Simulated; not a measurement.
The cell is COD entry 7221370, as deposited and not checked against the literature; nothing was relaxed.

An input for NaCuSe and the output that it gave: DFT, PBE, all-electron LAPW, scalar-relativistic.

```yaml
crystal:
  lattice:
    - [4.1, 0.0, 0.0]
    - [0.0, 4.1, 0.0]
    - [0.0, 0.0, 6.82]
  atoms:
    - { symbol: Na, position: [0.5, 0.0, 0.151] }
    - { symbol: Na, position: [0.0, 0.5, 0.849] }
    - { symbol: Cu, position: [0.0, 0.0, 0.5] }
    - { symbol: Cu, position: [0.5, 0.5, 0.5] }
    - { symbol: Se, position: [0.5, 0.0, 0.723] }
    - { symbol: Se, position: [0.0, 0.5, 0.277] }
kpoints:
  mp_grid: { grid: [8, 8, 5] }
  band_path:
    path:
      - [0.0, 0.0, 0.0]
      - [0.0, 0.5, 0.0]
      - [0.5, 0.5, 0.0]
      - [0.0, 0.0, 0.0]
      - [0.0, 0.0, 0.5]
      - [0.0, 0.5, 0.5]
      - [0.5, 0.5, 0.5]
      - [0.0, 0.0, 0.5]
      - [0.0, 0.5, 0.0]
    npoints: 8
scf:
  occupations: { method: fermi_dirac, width: 0.05 }
hamiltonian:
  xc: pbe
  pseudopotentials: { kind: all_electron, lapw: { basis_error: 0.0005 } }
output:
  forces: true
  stress: true
  eigenvalues: true
  fatbands: true
  populations: true
  dos: { projected: true, de: 0.2, e_range: [-14, 8] }
```

Output:

```
Na: projections on atomic orbitals take those of the free atom 1s2 2s2 2p6 3s1, of charge +0.00 (hamiltonian.pseudopotentials.projection_atoms)
Cu: projections on atomic orbitals take those of the free atom 1s2 2s2 2p6 3s2 3p6 3d10 4s1, of charge +0.00 (hamiltonian.pseudopotentials.projection_atoms)
Se: projections on atomic orbitals take those of the free atom 1s2 2s2 2p6 3s2 3p6 3d10 4s2 4p4, of charge +0.00 (hamiltonian.pseudopotentials.projection_atoms)
LAPW: plane waves up to 8.949 Å⁻¹, error target 5.0e-4 eV per atom; small_component_spin mean_spin; Na in spheres of 1.300 Å, 9 of its electrons in bands, Dirac shells []; Cu in spheres of 1.300 Å, 19 of its electrons in bands, Dirac shells []; Se in spheres of 1.253 Å, 24 of its electrons in bands, Dirac shells []
Engine: dft
Pseudopotentials: kind: all_electron
Pseudopotential: Na, LAPW, valence charge 9, Koelling and Harmon's equation, gaussian nucleus
Pseudopotential: Cu, LAPW, valence charge 19, Koelling and Harmon's equation, gaussian nucleus
Pseudopotential: Se, LAPW, valence charge 24, Koelling and Harmon's equation, gaussian nucleus
Functional definition: PBE
  parameter kappa = 0.804
  parameter beta = 0.06672455060314922
  exchange = pbe_x(kappa = kappa, mu = beta*pi^2/3)
  correlation = pbe_c(beta = beta)
Crystal: 6 atoms, lattice volume = 114.644 Å³
Basis set: ecut = 305.10597627956207 eV, 1383 PW (Γ), exchange–correlation at level 2
Bands: 63, of which v1, the nominal top of the filled ones, is band 52 counted from 1 (51 counted from 0)
Symmetry: 16 space group operations
Space group: P4/nmm (ITA 129), of the structure as read, at distance tolerance 4.9e-5 Å
k-points: 45 of 320
Non-local potential: Na, projectors of the file, none
Non-local potential: Cu, projectors of the file, none
Non-local potential: Se, projectors of the file, none
Initial density: superposition of atomic densities (chi_scale 0.1, normalization cell, long waves kept (reshape's long-wave potential 0.10 eV rms))
Initial wavefunctions: plane waves of lowest kinetic energy (no species holds an atomic orbital)
Functional: x = pbe(κ = 0.804, μ = 0.2195149727645171), c = pbe(β = 0.06672455060314922)
iter 1 solved again at ethr=2.15e-3 eV; its pass at ethr=1.00e-1 eV (dr2=2.23e0 eV) is discarded
SCF iter   1: F=—  HF=-231165.084764 eV  |F-HF|=—  |Δ(HF+E_count)|=         —  Δρ=3.18e-2  dr2=2.24e0  ethr=2.15e-3  ⟨swp⟩=2.0  Hψ=18411  notcnv=0
preconditioner: auto → Resta (q_TF=auto, 2.684 Å⁻¹)  ε∞=4.0  [insulator: Δε(μ)=0.148 eV  Ē_g=13.810 eV  σ=0.050 eV  W_gap=0.62  n_scr=36 (ndim 8)  ℏωp=24.0 eV  f_vac=0.101  D(μ)=0.50/eV (n_scr^D=0)  ε∞_Penn≈4.0]
SCF iter   2: F=—  HF=-231167.341679 eV  |F-HF|=—  |Δ(HF+E_count)|=    2.26e0  Δρ=1.98e-2  dr2=1.96e0  ethr=2.15e-3  ⟨swp⟩=3.0  Hψ=9604  notcnv=0
SCF iter   3: F=—  HF=-231164.059550 eV  |F-HF|=—  |Δ(HF+E_count)|=    3.28e0  Δρ=1.11e-2  dr2=6.65e-1  ethr=1.88e-3  ⟨swp⟩=2.2  Hψ=8285  notcnv=0
SCF iter   4: F=—  HF=-231163.699255 eV  |F-HF|=—  |Δ(HF+E_count)|=   3.60e-1  Δρ=8.01e-3  dr2=1.52e-1  ethr=6.40e-4  ⟨swp⟩=3.0  Hψ=8872  notcnv=0
SCF iter   5: F=—  HF=-231163.619860 eV  |F-HF|=—  |Δ(HF+E_count)|=         —  Δρ=3.22e-3  dr2=2.41e-2  ethr=1.47e-4  ⟨swp⟩=2.0  Hψ=8438  notcnv=0
the basis was enlarged: its passes take 1.2 MiB over the memory plan, 2 of 2 planned eigensolver slots
iter 6 solved again at ethr=3.62e-7 eV; its pass at ethr=2.32e-5 eV (dr2=3.76e-4 eV) is discarded
SCF iter   6: F=—  HF=-231163.606539 eV  |F-HF|=—  |Δ(HF+E_count)|=   1.33e-2  Δρ=4.93e-4  dr2=3.76e-4  ethr=3.62e-7  ⟨swp⟩=2.0  Hψ=14042  notcnv=0
SCF iter   7: F=—  HF=-231163.606666 eV  |F-HF|=—  |Δ(HF+E_count)|=   1.27e-4  Δρ=2.04e-4  dr2=1.26e-4  ethr=3.61e-7  ⟨swp⟩=3.0  Hψ=8239  notcnv=0
SCF iter   8: F=—  HF=-231163.606663 eV  |F-HF|=—  |Δ(HF+E_count)|=   2.95e-6  Δρ=7.50e-5  dr2=1.35e-5  ethr=1.21e-7  ⟨swp⟩=3.0  Hψ=8269  notcnv=0
SCF iter   9: F=—  HF=-231163.606670 eV  |F-HF|=—  |Δ(HF+E_count)|=   6.76e-6  Δρ=2.36e-5  dr2=8.53e-7  ethr=1.29e-8  ⟨swp⟩=3.0  Hψ=8446  notcnv=0
SCF iter  10: F=—  HF=-231163.606671 eV  |F-HF|=—  |Δ(HF+E_count)|=   9.49e-7  Δρ=8.93e-6  dr2=1.48e-7  ethr=8.21e-10  ⟨swp⟩=3.0  Hψ=8532  notcnv=0
SCF iter  11: F=-231163.606671 eV  HF=-231163.606671 eV  |F-HF|=2.10e-8  |Δ(HF+E_count)|=   1.46e-8  Δρ=3.90e-6  dr2=3.56e-8  ethr=1.43e-10  ⟨swp⟩=3.0  Hψ=8444  notcnv=0
SCF 1 converged in 11 iterations: F = -231163.606671 eV  dr2 = 3.56e-8
NSCF: frozen V_eff on 65 k-points
SCF converged after 11 iterations
Free energy (F): -231163.606671 eV
Harris-Foulkes:  -231163.606671 eV  (|F-HF|=2.10e-8)
Internal energy: -231163.605309 eV  (E = F + TS)
E sigma→0 (E₀):  -231163.605990 eV
Entropy (-TS):   -0.001362 eV (-0.227 meV/atom)
Fermi energy:    8.983642 eV
--- Per-component energies (eV) ---
  E_band       = -4544.152220
  E_kinetic    = 235850.682839
  E_xc         = -9259.189340
  E_electrostatic = -457755.098808  (all electrons and nuclei)
  E_smearing   = -0.001362  (= −TS)
  E_closure    = 0.000000  (closes the sum)
  E_atoms      = -231142.949664  (free atoms, spherical and without spin; not in F)
  Σ components = -231163.606671   (vs F -231163.606671, Δ=0.00e0)
  Basis errors (estimates in eV, not in F): energy 1.4e-4 per atom: plane waves 1.2e-4 (6.3e-5 summed), levels above the bands 1.4e-76, relativity 1.8e-8, radial functions 2.5e-5, core shells 2.2e-10; eigenvalues (radial functions only) 1.4e-6; not estimated: angular momenta, meshes, grids; target (lapw.basis_error) 5.0e-4; muffin-tin radii Na 1.300 Å, Cu 1.300 Å, Se 1.253 Å
--- Forces (eV/Å), atoms counted from 1 ---
  atom   1  Na     0.00000000     0.00000000     0.21440146
  atom   2  Na     0.00000000     0.00000000    -0.21440146
  atom   3  Cu     0.00000000     0.00000000    -0.00000000
  atom   4  Cu     0.00000000     0.00000000     0.00000000
  atom   5  Se    -0.00000000     0.00000000    -0.04832544
  atom   6  Se    -0.00000000     0.00000000     0.04832544
  max |Σ_I F_I| component: 1.08e-19 eV/Å
--- Stress (GPa, compression-positive) ---
        0.036415       0.000000       0.000000
        0.000000       0.036415       0.000000
        0.000000       0.000000       0.764213
  P = ⅓ Tr σ = 0.2790 GPa (2.790 kbar)
--- Band table (eV; the first three rows and the last of 45) ---
  k-point 0: bands = ["-199.1315", "-199.1315", "-138.6079", "-138.6079", "-138.5921", "-138.5921", "-138.5921", "-138.5921", "-102.8773", "-102.8760", "-60.2895", "-60.2895", "-60.2815", "-60.2796", "-60.2782", "-60.2782", "-43.4378", "-43.4352", "-38.8154", "-38.8154", "-38.8129", "-38.8129", "-38.8129", "-38.8129", "-38.8001", "-38.8000", "-38.7997", "-38.7997", "-15.3702", "-15.3702", "-15.3687", "-15.3529", "-15.3528", "-15.3528", "-4.8023", "-4.1526", "3.3181", "4.9521", "5.2263", "5.2263", "5.6409", "5.6409", "6.1373", "6.8579", "6.8847", "7.2546", "7.3937", "7.3937", "7.5883", "8.2266", "8.8714", "8.8714", "8.8721", "11.1818", "11.5407", "13.4010", "13.8171", "13.8171", "14.7744", "16.2661", "16.9908", "18.0658", "18.3006"]
  k-point 1: bands = ["-199.1315", "-199.1315", "-138.6079", "-138.6079", "-138.5921", "-138.5921", "-138.5921", "-138.5921", "-102.8773", "-102.8760", "-60.2895", "-60.2895", "-60.2815", "-60.2796", "-60.2782", "-60.2782", "-43.4378", "-43.4352", "-38.8154", "-38.8154", "-38.8129", "-38.8129", "-38.8129", "-38.8129", "-38.8001", "-38.8000", "-38.7997", "-38.7997", "-15.3702", "-15.3702", "-15.3685", "-15.3532", "-15.3528", "-15.3528", "-4.7732", "-4.1878", "3.4290", "4.7981", "5.2118", "5.2118", "5.6642", "5.6642", "6.1374", "6.8780", "6.8886", "7.2546", "7.4034", "7.4034", "7.5883", "7.8073", "8.8136", "8.8136", "9.5662", "11.2082", "11.6093", "13.0983", "14.0571", "14.0571", "14.2483", "16.3284", "16.8507", "17.3898", "17.3898"]
  k-point 2: bands = ["-199.1315", "-199.1315", "-138.6079", "-138.6079", "-138.5921", "-138.5921", "-138.5921", "-138.5921", "-102.8773", "-102.8760", "-60.2895", "-60.2895", "-60.2815", "-60.2796", "-60.2782", "-60.2782", "-43.4378", "-43.4352", "-38.8155", "-38.8154", "-38.8129", "-38.8129", "-38.8129", "-38.8129", "-38.8001", "-38.8000", "-38.7997", "-38.7997", "-15.3702", "-15.3702", "-15.3681", "-15.3537", "-15.3528", "-15.3528", "-4.7173", "-4.2536", "3.6895", "4.4649", "5.1911", "5.1911", "5.6995", "5.6995", "6.1375", "6.8951", "6.9129", "7.2545", "7.4206", "7.4206", "7.5051", "7.5883", "8.7214", "8.7214", "10.5283", "11.1317", "11.7730", "12.6478", "13.4708", "14.5922", "14.5922", "15.6431", "16.4488", "16.4488", "18.0979"]
  k-point 44: bands = ["-199.1315", "-199.1315", "-138.6079", "-138.6079", "-138.5921", "-138.5921", "-138.5921", "-138.5921", "-102.8767", "-102.8767", "-60.2905", "-60.2905", "-60.2805", "-60.2805", "-60.2772", "-60.2772", "-43.4362", "-43.4362", "-38.8153", "-38.8153", "-38.8130", "-38.8130", "-38.8129", "-38.8129", "-38.7998", "-38.7998", "-38.7997", "-38.7997", "-15.3811", "-15.3811", "-15.3588", "-15.3588", "-15.3572", "-15.3572", "-3.9899", "-3.9899", "3.5261", "3.5261", "4.9874", "4.9874", "5.3693", "5.3693", "6.4662", "6.4662", "6.5166", "6.5166", "7.0310", "7.0310", "7.0747", "7.0747", "7.7383", "7.7383", "12.1521", "12.1521", "12.3985", "12.3985", "13.7233", "13.7233", "14.4374", "14.4374", "18.9100", "18.9100", "19.4063"]
--- Löwdin populations: 6 sites ---
  site symbol       q [e]
     0     Na     10.3944
     1     Na     10.3944
     2     Cu     28.5013
     3     Cu     28.5013
     4     Se     34.9012
     5     Se     34.9012
  spilling = 0.002745 (of n_electrons = 148.000000)
```

Cost: the run behind this (6 atoms in its input) took 1.7 min on 2 threads (processor not recorded). The program was a development build.
